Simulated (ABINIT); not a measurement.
Runs of ABINIT 10.8.3 (patched build) on CsI. It takes space group Pm-3m (No. 221, cubic). Conventional cell: a = 4.567 Å, b = 4.567 Å, c = 4.567 Å, α = 90.00°, β = 90.00°, γ = 90.00°. Cs (site symmetry m-3m) is surrounded by 8 I at 3.95 Å. Around I (site symmetry m-3m) lie 8 Cs at 3.95 Å. 

```csv
potentials or basis,cutoff (eV),fine-grid cutoff,gap on the mesh (eV),pressure (GPa)
JTH PAW PBE v2.0,653,1251.72 eV,4.60,(a)
"unnamed-code PAW PBE default generated set, frozen core",490,979.61 eV,(b),(c)
SG15 NC PBE v1.2,1143,-,4.55,0.2
PseudoDojo NC SR PBE v0.4.1 standard,1143,-,4.41,0.1
```

Alike in all rows: task band structure; level r2SCAN; no spin polarisation; cell as given; k mesh 6 × 6 × 6; smearing fermi-dirac 0.05 eV.

Estimate the missing entries.

(a) 0.3; (b) 4.62; (c) 0.4.

Caveats: spin-orbit coupling is left out, which moves the levels of the heavy elements; the PAW data sets were made with another functional, which shifts forces and pressure a little (some runs); the potentials were made for another functional, which shifts forces and pressure (some runs); a meta-GGA on potentials with a model core is unreliable (some runs).

A k mesh can miss the band edges, and the runs leave out spin-orbit coupling on Cs, I.

The runs don't all hold the same shells in valence.

Cost: 4 timed runs behind this (r2SCAN band structure; inputs of 2 atoms) needed 42 s to 6.7 min of wall time each, on 4 MPI ranks of Arm Neoverse V2. Launch command: `mpirun --bind-to none -np 4 abinit run.abi > log 2>&1`. The hosts were shared, so the times are rough.
